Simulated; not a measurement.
# FeSb2 (Pnnm): further runs

The runs below take FeSb2 through band structure, with LDA, PBEsol.

Program: an electronic-structure code. These are calculated values, not measurements. Logs are shortened: lines on timing, memory, paths and dates and some standing lists are left out, and cuts for length are marked.

## 1. The crystal as given

Symmetry: Pnnm, No. 58, orthorhombic system. Conventional cell: a = 5.823 Å, b = 6.523 Å, c = 3.194 Å, α = 90.00°, β = 90.00°, γ = 90.00°. Sb (site symmetry m) is surrounded by 3 Fe at 2.57 to 2.59 Å and 1 Sb at 2.88 Å. Fe (site symmetry 2/m) is surrounded by 6 Sb at 2.57 to 2.59 Å.

## 2. Band structure, LDA, collinear spin, ferromagnetic start

Input file input.yaml:

```yaml
crystal:
  lattice:
    - [5.823, 0.0, 0.0]
    - [0.0, 6.523, 0.0]
    - [0.0, 0.0, 3.194]
  atoms:
    - { symbol: Sb, position: [0.3118, 0.1437, 0.5] }
    - { symbol: Sb, position: [0.6882, 0.8563, 0.5] }
    - { symbol: Sb, position: [0.8118, 0.3563, 0.0] }
    - { symbol: Sb, position: [0.1882, 0.6437, 0.0] }
    - { symbol: Fe, position: [0.5, 0.5, 0.5], spin: 3.0 }
    - { symbol: Fe, position: [0.0, 0.0, 0.0], spin: 3.0 }
hamiltonian:
  xc: lda
  pseudopotentials: { kind: paw }
magnetization:
  spin_polarized: true
kpoints:
  mp_grid: { grid: [5, 4, 8] }
  band_path:
    path:
      - [[0.0, 0.0, 0.0], [0.0, 0.0, 0.5], [0.5, 0.0, 0.5], [0.5, 0.0, 0.0], [0.0, 0.0, 0.0], [0.0, 0.5, 0.0], [0.0, 0.5, 0.5], [0.5, 0.5, 0.5], [0.5, 0.5, 0.0], [0.0, 0.5, 0.0]]
      - [[0.5, 0.0, 0.0], [0.5, 0.5, 0.0]]
      - [[0.0, 0.5, 0.5], [0.0, 0.0, 0.5]]
      - [[0.5, 0.0, 0.5], [0.5, 0.5, 0.5]]
    npoints: 14
scf:
  occupations: { method: fermi_dirac, width: 0.05 }
  n_extra_bands: 15
output:
  forces: true
  stress: true
  eigenvalues: true
  fatbands: true
```

Potentials or basis: built-in PAW.

Run with:

```
dft run input.yaml --threads 2 --pin off --max-ram 5632MiB --backend cpu --events-out ev --progress --plain --runs-dir out
```

Standard output:

```text
Warning: RAYON_NUM_THREADS=2 ignored (pool sized by the plan → 2); use --threads N
scf.n_extra_bands = 15 over 46 filled bands (N_el = 92.0): the run solves 61 bands
Engine: dft, aarch64-unknown-linux-gnu
Pseudopotentials: kind: paw
Pseudopotential: Sb, paw, valence charge 15, recommended cutoff 420 eV (normal), Sb.paw
Pseudopotential: Fe, paw, valence charge 16, recommended cutoff 420 eV (normal), Fe.paw
Functional definition: SPW92
  exchange = slater_x
  correlation = pw_c
Crystal: 6 atoms, lattice volume = 121.319 Å³
Basis set: ecut = 420 eV, 2381 PW (Γ)
Bands: 61, of which v1, the nominal top of the filled ones, is band 46 counted from 1 (45 counted from 0)
Symmetry: 8 space group operations
Space group: Pnnm (ITA 58), of the structure as read, at distance tolerance 5.0e-5 Å
Magnetic group: BNS 58.393 (UNI 491), of the structure as read, at distance tolerance 5.0e-5 Å
k-points: 45 of 160
Non-local potential: Sb, projectors of the file, l = 0: 2, l = 1: 2, l = 2: 2, l = 3: 2
Non-local potential: Fe, projectors of the file, l = 0: 3, l = 1: 2, l = 2: 3, l = 3: 1
PAW form: soft (Blöchl's): semilocal exchange-correlation on the pseudo side does not see the compensation charge
PAW frozen core: Sb, regenerated for the run's functional, and the local potential with it (the file was generated under x = pbe(κ = 0.804, μ = 0.2195149727645171), c = pbe(β = 0.06672455060314922))
PAW frozen core: Fe, regenerated for the run's functional, and the local potential with it (the file was generated under x = pbe(κ = 0.804, μ = 0.2195149727645171), c = pbe(β = 0.06672455060314922))
PAW one-centre angular grid: Sb, 590 points (default); XC on 64 Gauss nodes
PAW one-centre angular grid: Fe, 590 points (default); XC on 64 Gauss nodes
Initial density: superposition of atomic densities (chi_scale 0.1, normalization cell)
Starting moments: Σ|m| = 6 μB on 2 of 6 sites
Initial wavefunctions: pseudopotential atomic-orbital guess
Functional: x = slater, c = lda
iter 1 solved again at ethr=2.88e-3 eV; its pass at ethr=3.10e-3 eV (dr2=2.65e0 eV) is discarded
SCF iter   1: F=—  HF=-34182.558830 eV  |F-HF|=—  |Δ(HF+E_count)|=         —  Δρ=8.68e-2 (↑8.68e-2 ↓7.82e-2)  dr2=2.68e0  dr2_m=7.16e0  M=2.000 μB ∫|m|=2.901 μB  β_m=0.30  ethr=2.88e-3  ⟨swp⟩=1.9  Hψ=28853  notcnv=0
Mixer restart at iter 1: flushing history
preconditioner: auto → Kerker (q_TF=auto, 2.605 Å⁻¹)  [metal: Δε(μ)=0.005 eV  Ē_g=21.229 eV  σ=0.050 eV  W_gap=0.02  n_scr=38 (ndim 8)  ℏωp=29.4 eV  f_vac=0.000  D(μ)=6.64/eV (n_scr^D=72)]
spin=Collinear: Kerker preconditioning applied to the charge; magnetization (m = ρ↑ − ρ↓) channel mixes plain (no charge-response kernel on spin).
SCF iter   2: F=—  HF=-34182.694818 eV  |F-HF|=—  |Δ(HF+E_count)|=   1.36e-1  Δρ=6.63e-2 (↑5.67e-2 ↓6.63e-2)  dr2=2.77e0  dr2_m=3.96e0  M=1.892 μB ∫|m|=2.735 μB  β_m=0.65  ethr=2.88e-3  ⟨swp⟩=2.0  Hψ=6231  notcnv=0
SCF iter   3: F=—  HF=-34184.461801 eV  |F-HF|=—  |Δ(HF+E_count)|=    1.77e0  Δρ=5.72e-2 (↑5.72e-2 ↓1.99e-2)  dr2=1.43e0  dr2_m=1.38e0  M=0.640 μB ∫|m|=1.133 μB  β_m=0.60  ethr=2.88e-3  ⟨swp⟩=3.3  Hψ=11999  notcnv=0  defer=291
SCF iter   4: F=—  HF=-34183.467637 eV  |F-HF|=—  |Δ(HF+E_count)|=   9.94e-1  Δρ=1.16e-2 (↑1.16e-2 ↓1.11e-2)  dr2=1.47e-1  dr2_m=1.19e-1  M=0.307 μB ∫|m|=0.654 μB  β_m=0.76  ethr=1.56e-3  ⟨swp⟩=2.1  Hψ=11105  notcnv=0  defer=607
SCF iter   5: F=—  HF=-34183.512574 eV  |F-HF|=—  |Δ(HF+E_count)|=   4.49e-2  Δρ=1.57e-2 (↑1.35e-2 ↓1.57e-2)  dr2=1.09e0  dr2_m=8.26e-3  M=0.012 μB ∫|m|=0.073 μB  β_m=0.82  ethr=1.59e-4  ⟨swp⟩=3.0  Hψ=9588  notcnv=0  defer=607  recentre
SCF iter   6: F=—  HF=-34183.708655 eV  |F-HF|=—  |Δ(HF+E_count)|=   1.96e-1  Δρ=1.45e-2 (↑1.45e-2 ↓9.05e-3)  dr2=3.32e-2  dr2_m=1.46e-1  M=0.163 μB ∫|m|=0.377 μB  β_m=0.89  ethr=1.59e-4  ⟨swp⟩=3.0  Hψ=10218  notcnv=0  defer=604
SCF iter   7: F=—  HF=-34183.762283 eV  |F-HF|=—  |Δ(HF+E_count)|=   5.36e-2  Δρ=9.30e-3 (↑9.30e-3 ↓5.77e-3)  dr2=1.41e-2  dr2_m=6.13e-2  M=0.076 μB ∫|m|=0.185 μB  β_m=0.95  ethr=3.61e-5  ⟨swp⟩=2.0  Hψ=10191  notcnv=0  defer=604
SCF iter   8: F=—  HF=-34183.756613 eV  |F-HF|=—  |Δ(HF+E_count)|=   5.67e-3  Δρ=3.30e-3 (↑3.30e-3 ↓1.42e-3)  dr2=4.82e-3  dr2_m=6.09e-3  M=0.026 μB ∫|m|=0.065 μB  β_m=0.97  ethr=1.54e-5  ⟨swp⟩=2.0  Hψ=8173  notcnv=0  defer=604
SCF iter   9: F=—  HF=-34183.755833 eV  |F-HF|=—  |Δ(HF+E_count)|=   7.81e-4  Δρ=3.17e-4 (↑1.99e-4 ↓3.17e-4)  dr2=3.57e-5  dr2_m=6.51e-5  M=0.005 μB ∫|m|=0.011 μB  β_m=0.99  ethr=5.24e-6  ⟨swp⟩=1.5  Hψ=6732  notcnv=0  defer=604
SCF iter  10: F=—  HF=-34183.755836 eV  |F-HF|=—  |Δ(HF+E_count)|=   3.77e-6  Δρ=5.44e-5 (↑3.84e-5 ↓5.44e-5)  dr2=2.95e-6  dr2_m=1.64e-6  M=0.001 μB ∫|m|=0.002 μB  β_m=0.99  ethr=3.88e-8  ⟨swp⟩=2.0  Hψ=9453  notcnv=0  defer=604
SCF iter  11: F=—  HF=-34183.755835 eV  |F-HF|=—  |Δ(HF+E_count)|=   1.24e-6  Δρ=1.20e-5 (↑1.20e-5 ↓1.14e-5)  dr2=1.00e-6  dr2_m=6.43e-9  M=0.000 μB ∫|m|=0.000 μB  β_m=1.00  ethr=3.21e-9  ⟨swp⟩=2.0  Hψ=8883  notcnv=0  defer=604
SCF iter  12: F=—  HF=-34183.755835 eV  |F-HF|=—  |Δ(HF+E_count)|=   1.31e-7  Δρ=2.33e-5 (↑2.33e-5 ↓1.73e-5)  dr2=2.18e-6  dr2_m=1.04e-8  M=0.000 μB ∫|m|=0.000 μB  β_m=1.00  ethr=1.09e-9  ⟨swp⟩=3.0  Hψ=9559  notcnv=0  defer=604
SCF iter  13: F=—  HF=-34183.755835 eV  |F-HF|=—  |Δ(HF+E_count)|=   3.04e-8  Δρ=1.02e-5 (↑1.02e-5 ↓7.11e-6)  dr2=7.54e-8  dr2_m=7.42e-8  M=0.000 μB ∫|m|=0.000 μB  β_m=0.93  ethr=1.09e-9  ⟨swp⟩=2.0  Hψ=6482  notcnv=0  defer=604
SCF iter  14: F=—  HF=-34183.755835 eV  |F-HF|=—  |Δ(HF+E_count)|=   3.54e-9  Δρ=2.19e-6 (↑2.19e-6 ↓6.39e-7)  dr2=5.36e-9  dr2_m=1.68e-9  M=0.000 μB ∫|m|=0.000 μB  β_m=0.97  ethr=8.19e-11  ⟨swp⟩=2.0  Hψ=8187  notcnv=0  defer=604
SCF iter  15: F=—  HF=-34183.755835 eV  |F-HF|=—  |Δ(HF+E_count)|=  5.82e-10  Δρ=6.24e-7 (↑6.24e-7 ↓4.76e-7)  dr2=1.29e-9  dr2_m=1.05e-11  M=-0.000 μB ∫|m|=0.000 μB  β_m=0.98  ethr=5.82e-12  ⟨swp⟩=2.0  Hψ=7968  notcnv=0  defer=604
SCF iter  16: F=-34183.755835 eV  HF=-34183.755835 eV  |F-HF|=1.46e-11  |Δ(HF+E_count)|=  2.91e-11  Δρ=1.23e-7 (↑6.33e-8 ↓1.23e-7)  dr2=3.75e-11  dr2_m=3.54e-12  M=-0.000 μB ∫|m|=0.000 μB  ethr=1.40e-12  ⟨swp⟩=8.2  Hψ=21564  notcnv=0
SCF 1 converged in 16 iterations: F = -34183.755835 eV  dr2 = 3.75e-11
WARN: the starting moments were not kept: the SCF closed with an absolute magnetisation of 8.3e-6 μB, where they sum to 6 μB in size (2 sites). That is at most 0.1 of that sum. Measured as dr2_m measures the in/out step, that magnetisation stands 3.5e-11 eV from none, at or under the dr2_threshold of 1.0e-7 eV: it is no larger than a step whose dr2_m would equal this threshold. The system may hold no moment; this SCF shows only that its start led to no more than that. To try another start: raise the starting moments (crystal.atoms[].spin, magnetization.per_species, magnetization.initial_magnetization, or on a non-collinear deck that types none of these the spinor_matrix: blocks that start its atoms; where the total moment is fixed, keep their sum and leave initial_magnetization as it is; typed ones take the place of any that the run laid by itself, positive ones on a crystal's lanthanoids without a Hubbard term where scf.initial_density.shell_occupations: [] is typed) or, if the notice of its spin-set hold's release reads "site moments contracting" or "site moments show no strong build", lengthen the hold (scf.mixing.spin_hold: { on: { confirm: 4 } }). Each may lead to a state that holds a moment. A second SCF, from the converged charge density, with the starting moments and any scf.initial_density.shell_occupations laid on it anew, would have followed, and was not run: the deck does not ask for one (magnetization.retry_lost_moments is false, the default). To let it run, set magnetization.retry_lost_moments: true and run the deck again, where that key's refused combinations let it; where memory then withholds it, that run's warning says so.
NSCF: frozen V_eff on 172 k-points
SCF converged after 16 iterations
Magnetization: -0.0000 μB (46.0000 up, 46.0000 down)
Absolute magnetization: 0.0000 μB (∫|ρ↑−ρ↓|, with the PAW one-centre terms)
Spin contamination: 0.0000 ħ² per cell (⟨S²⟩ above its minimum at these occupations)
Per-site moments (μB) at R_I (Å): [(2.0074076666035544e-7, 1.0599421150946684), (2.007407665354087e-7, 1.0599421150946684), (2.0074076647829815e-7, 1.0599421150946684), (2.0074076668402544e-7, 1.0599421150946684), (-3.071405699487214e-6, 1.0599421150946684), (-3.071405699514302e-6, 1.0599421150946684)]
Free energy (F): -34183.755835 eV
Harris-Foulkes:  -34183.755835 eV  (|F-HF|=1.46e-11)
Internal energy: -34183.732644 eV  (E = F + TS)
E sigma→0 (E₀):  -34183.744239 eV
Entropy (-TS):   -0.023192 eV (-3.865 meV/atom)
Fermi energy:    13.161087 eV
--- Per-component energies (eV) ---
  E_band       = -1028.938650
  E_kinetic    = 1548.310206
  E_local      = -11030.662355  (includes V_loc(G=0)·N_el)
  E_nonlocal   = 1913.356244
  E_hartree    = 4913.111199
  E_xc         = -789.536575
  E_vxc        = -697.689299  (∫ρ·V_xc dr)
  E_paw        = -20323.162161  (= ΣΔE_a)
  E_vpaw       = -2588.477855  (= ΣTr[D̂ρ^β])
  E_aug_tail   = 0.001615  (compensation charges beyond the density's cutoff)
  E_ewald      = -10418.189181
  E_core_change = 3.038365  (= ΣΔE_core)
  E_smearing   = -0.023192  (= −TS)
  E_closure    = -0.000000  (closes the sum)
  Σ components = -34183.755835   (vs F -34183.755835, Δ=0.00e0)
--- Forces (eV/Å), atoms counted from 1 ---
  atom   1  Sb    -0.33588727     0.15110367     0.00000000
  atom   2  Sb     0.33588727    -0.15110367    -0.00000000
  atom   3  Sb    -0.33588727    -0.15110367     0.00000000
  atom   4  Sb     0.33588727     0.15110367    -0.00000000
  atom   5  Fe     0.00000000     0.00000000    -0.00000000
  atom   6  Fe     0.00000000     0.00000000     0.00000000
  max |Σ_I F_I| component: 4.97e-29 eV/Å
--- Stress (GPa, compression-positive) ---
       -7.409311       0.000000      -0.000000
        0.000000      -7.346245      -0.000000
       -0.000000      -0.000000      -7.762148
  P = ⅓ Tr σ = -7.5059 GPa (-75.059 kbar)
--- Band table (eV; the first three rows and the last of 90) ---
  k-point 0 ↑: bands = ["-72.3948", "-72.3947", "-39.0506", "-39.0505", "-38.9453", "-38.9453", "-38.6529", "-38.6529", "-15.5410", "-15.5322", "-15.4528", "-15.4501", "-15.4352", "-15.4153", "-15.3855", "-15.3731", "-15.3657", "-15.3573", "-15.3569", "-15.3428", "-15.3426", "-15.3411", "-15.3307", "-15.3237", "-15.3097", "-15.2875", "-15.2790", "-15.2601", "0.6044", "3.2314", "3.6303", "4.0604", "7.4171", "8.4856", "9.6345", "10.3131", "10.3559", "11.1275", "11.8036", "12.0834", "12.0967", "12.1317", "12.6205", "12.8680", "12.9004", "12.9642", "14.2477", "15.2492", "17.0415", "17.3173", "17.5690", "17.9550", "19.0425", "19.0532", "19.3654", "20.3542", "21.0822", "22.5350", "22.5477", "23.0283", "23.3450"]
  k-point 1 ↑: bands = ["-72.3946", "-72.3946", "-39.0532", "-39.0531", "-38.9451", "-38.9450", "-38.6527", "-38.6527", "-15.5269", "-15.5188", "-15.4412", "-15.4341", "-15.4315", "-15.4228", "-15.3898", "-15.3789", "-15.3597", "-15.3552", "-15.3519", "-15.3485", "-15.3466", "-15.3439", "-15.3356", "-15.3311", "-15.3080", "-15.2873", "-15.2773", "-15.2602", "0.8332", "3.4221", "3.8287", "4.2452", "7.6691", "8.6779", "9.7181", "10.4459", "10.4931", "11.2180", "11.5635", "12.0617", "12.0738", "12.1105", "12.5962", "12.7188", "12.8120", "12.9281", "13.8272", "14.3779", "16.1587", "16.6506", "17.4639", "17.5943", "17.7569", "17.7923", "19.3387", "20.1540", "21.9636", "22.2976", "22.6437", "22.9117", "23.1603"]
  k-point 2 ↑: bands = ["-72.3942", "-72.3942", "-39.0594", "-39.0593", "-38.9445", "-38.9445", "-38.6522", "-38.6522", "-15.4960", "-15.4905", "-15.4541", "-15.4405", "-15.4005", "-15.3924", "-15.3889", "-15.3867", "-15.3613", "-15.3600", "-15.3540", "-15.3514", "-15.3491", "-15.3416", "-15.3404", "-15.3357", "-15.3035", "-15.2876", "-15.2733", "-15.2608", "1.5100", "3.9375", "4.4048", "4.7751", "8.3991", "9.1535", "9.8512", "10.1495", "10.6251", "10.8615", "11.4709", "11.6669", "11.6772", "12.0087", "12.4569", "12.5225", "12.5438", "12.8050", "13.1889", "14.2435", "14.3292", "15.0749", "15.2335", "17.0489", "17.4830", "18.0623", "18.2284", "19.9169", "20.4314", "20.8883", "21.5427", "21.7677", "22.4603"]
  k-point 44 ↓: bands = ["-72.3937", "-72.3937", "-39.0682", "-39.0682", "-38.9437", "-38.9437", "-38.6515", "-38.6515", "-15.4714", "-15.4714", "-15.4566", "-15.4566", "-15.4163", "-15.4163", "-15.3821", "-15.3821", "-15.3735", "-15.3735", "-15.3424", "-15.3424", "-15.3226", "-15.3226", "-15.3011", "-15.3011", "-15.2904", "-15.2904", "-15.2696", "-15.2696", "4.2117", "4.2117", "5.5535", "5.5535", "7.8739", "7.8739", "8.4236", "8.4236", "10.9930", "10.9930", "11.2035", "11.2035", "12.1802", "12.1802", "12.3705", "12.3705", "13.1471", "13.1471", "13.3338", "13.3338", "15.2389", "15.2389", "15.7467", "15.7467", "16.7081", "16.7081", "18.0861", "18.0861", "18.8294", "18.8294", "20.1100", "20.1100", "20.2749"]
```

It took 1.9 min on 2 threads of Arm Neoverse V1, shared host; peak memory 1.2 GiB.

Results:

| Item | Value |
| --- | --- |
| Free energy | -34183.7558 eV |
| Pressure | -7.5 GPa |
| Largest force | 0.368 eV/Å |
| Band gap along the path | none (metal or under the smearing width) |
| Net moment | 0.00 μB per cell |
| Absolute moment | 0.00 μB per cell |

Forces on the atoms (eV/Å):
```
Sb  -0.336  0.151  0.000
Sb   0.336 -0.151  0.000
Sb  -0.336 -0.151  0.000
Sb   0.336  0.151  0.000
Fe   0.000  0.000  0.000
Fe   0.000  0.000  0.000
```

Levels at the corners of the path, in eV from the Fermi level:
Spin up:
```tsv
point	band 43	band 44	band 45	band 46	band 47	band 48	band 49	band 50
Γ	-0.54	-0.29	-0.26	-0.20	1.09	2.09	3.88	4.16
X	-0.88	-0.88	-0.31	-0.31	0.19	0.19	1.42	1.42
S	-0.79	-0.79	-0.38	-0.38	0.31	0.31	1.25	1.25
Y	-0.42	-0.42	-0.32	-0.32	2.68	2.68	3.36	3.36
Γ	-0.54	-0.29	-0.26	-0.20	1.09	2.09	3.88	4.16
Z	-0.35	-0.35	-0.20	-0.20	2.05	2.05	2.55	2.55
U	-0.86	-0.86	-0.47	-0.47	0.14	0.14	0.65	0.65
R	-0.79	-0.79	0.10	0.10	0.17	0.17	2.10	2.10
T	-0.93	-0.93	-0.28	-0.28	0.98	0.98	3.25	3.25
Z	-0.35	-0.35	-0.20	-0.20	2.05	2.05	2.55	2.55
Y	-0.42	-0.42	-0.32	-0.32	2.68	2.68	3.36	3.36
T	-0.93	-0.93	-0.28	-0.28	0.98	0.98	3.25	3.25
U	-0.86	-0.86	-0.47	-0.47	0.14	0.14	0.65	0.65
X	-0.88	-0.88	-0.31	-0.31	0.19	0.19	1.42	1.42
S	-0.79	-0.79	-0.38	-0.38	0.31	0.31	1.25	1.25
R	-0.79	-0.79	0.10	0.10	0.17	0.17	2.10	2.10
```
Spin down:
```
point  band 44  band 45  band 46  band 47  band 48  band 49
    Γ    -0.29    -0.26    -0.20     1.09     2.09     3.88
    X    -0.88    -0.31    -0.31     0.19     0.19     1.42
    S    -0.79    -0.38    -0.38     0.31     0.31     1.25
    Y    -0.42    -0.32    -0.32     2.68     2.68     3.36
    Γ    -0.29    -0.26    -0.20     1.09     2.09     3.88
    Z    -0.35    -0.20    -0.20     2.05     2.05     2.55
    U    -0.86    -0.47    -0.47     0.14     0.14     0.65
    R    -0.79     0.10     0.10     0.17     0.17     2.10
    T    -0.93    -0.28    -0.28     0.98     0.98     3.25
    Z    -0.35    -0.20    -0.20     2.05     2.05     2.55
    Y    -0.42    -0.32    -0.32     2.68     2.68     3.36
    T    -0.93    -0.28    -0.28     0.98     0.98     3.25
    U    -0.86    -0.47    -0.47     0.14     0.14     0.65
    X    -0.88    -0.31    -0.31     0.19     0.19     1.42
    S    -0.79    -0.38    -0.38     0.31     0.31     1.25
    R    -0.79     0.10     0.10     0.17     0.17     2.10
```

Caveat: the starting moments collapsed, and a magnetic state may lie lower; spin-orbit coupling is left out, which moves the levels of the heavy elements; the PAW data sets come from PBE, with cores solved anew for the run's functional, which leaves a small shift of forces and pressure; the starting moments weren't kept.

## 3. Band structure, PBEsol, collinear spin, ferromagnetic start

input.yaml, as its differences from that of step 2:

```diff
@@ -13,3 +13,3 @@
 hamiltonian:
-  xc: lda
+  xc: pbesol
   pseudopotentials: { kind: paw }
@@ -33,2 +33,2 @@
   eigenvalues: true
-  fatbands: true
+  fatbands: false
```

Potentials or basis: built-in PAW.

Run with:

```
dft run input.yaml --threads 2 --pin off --max-ram 5632MiB --backend cpu --events-out ev --progress --plain --runs-dir out
```

Wall time 2.3 min (2 threads of Arm Neoverse V1, shared host); peak memory 1.8 GiB.

Results (log left out):

```yaml
Free_energy: -34530.5001 eV
Pressure: -4.9 GPa
Largest_force: 0.315 eV/Å
Band_gap_along_the_path: none (metal or under the smearing width)
Net_moment: 0.00 μB per cell
Absolute_moment: 0.00 μB per cell
```

Forces on the atoms (eV/Å):
```
Sb  -0.265  0.171  0.000
Sb   0.265 -0.171  0.000
Sb  -0.265 -0.171  0.000
Sb   0.265  0.171  0.000
Fe   0.000  0.000  0.000
Fe   0.000  0.000  0.000
```

Stress tensor (GPa, compression positive):
```
-4.45  0.00  0.00
 0.00 -4.57  0.00
 0.00  0.00 -5.69
```

Levels at the corners of the path, in eV from the Fermi level:
Spin up:
```
point  band 43  band 44  band 45  band 46  band 47  band 48  band 49  band 50
    Γ    -0.55    -0.32    -0.28    -0.20     1.11     2.10     3.90     4.17
    X    -0.91    -0.91    -0.32    -0.32     0.20     0.20     1.43     1.43
    S    -0.80    -0.80    -0.38    -0.38     0.33     0.33     1.25     1.25
    Y    -0.43    -0.43    -0.34    -0.34     2.70     2.70     3.39     3.39
    Γ    -0.55    -0.32    -0.28    -0.20     1.11     2.10     3.90     4.17
    Z    -0.37    -0.37    -0.21    -0.21     2.07     2.07     2.56     2.56
    U    -0.88    -0.88    -0.48    -0.48     0.15     0.15     0.68     0.68
    R    -0.81    -0.81     0.10     0.10     0.19     0.19     2.11     2.11
    T    -0.95    -0.95    -0.30    -0.30     1.01     1.01     3.23     3.23
    Z    -0.37    -0.37    -0.21    -0.21     2.07     2.07     2.56     2.56
    Y    -0.43    -0.43    -0.34    -0.34     2.70     2.70     3.39     3.39
    T    -0.95    -0.95    -0.30    -0.30     1.01     1.01     3.23     3.23
    U    -0.88    -0.88    -0.48    -0.48     0.15     0.15     0.68     0.68
    X    -0.91    -0.91    -0.32    -0.32     0.20     0.20     1.43     1.43
    S    -0.80    -0.80    -0.38    -0.38     0.33     0.33     1.25     1.25
    R    -0.81    -0.81     0.10     0.10     0.19     0.19     2.11     2.11
```
Spin down:
```tsv
point	band 43	band 44	band 45	band 46	band 47	band 48	band 49	band 50
Γ	-0.55	-0.32	-0.28	-0.20	1.11	2.10	3.90	4.17
X	-0.91	-0.91	-0.32	-0.32	0.20	0.20	1.43	1.43
S	-0.80	-0.80	-0.38	-0.38	0.33	0.33	1.25	1.25
Y	-0.43	-0.43	-0.34	-0.34	2.70	2.70	3.39	3.39
Γ	-0.55	-0.32	-0.28	-0.20	1.11	2.10	3.90	4.17
Z	-0.37	-0.37	-0.21	-0.21	2.07	2.07	2.56	2.56
U	-0.88	-0.88	-0.48	-0.48	0.15	0.15	0.68	0.68
R	-0.81	-0.81	0.10	0.10	0.19	0.19	2.11	2.11
T	-0.95	-0.95	-0.30	-0.30	1.01	1.01	3.23	3.23
Z	-0.37	-0.37	-0.21	-0.21	2.07	2.07	2.56	2.56
Y	-0.43	-0.43	-0.34	-0.34	2.70	2.70	3.39	3.39
T	-0.95	-0.95	-0.30	-0.30	1.01	1.01	3.23	3.23
U	-0.88	-0.88	-0.48	-0.48	0.15	0.15	0.68	0.68
X	-0.91	-0.91	-0.32	-0.32	0.20	0.20	1.43	1.43
S	-0.80	-0.80	-0.38	-0.38	0.33	0.33	1.25	1.25
R	-0.81	-0.81	0.10	0.10	0.19	0.19	2.11	2.11
```

Caveat: the starting moments collapsed, and a magnetic state may lie lower; spin-orbit coupling is left out, which moves the levels of the heavy elements; the PAW data sets come from PBE, with cores solved anew for the run's functional, which leaves a small shift of forces and pressure; the starting moments weren't kept.
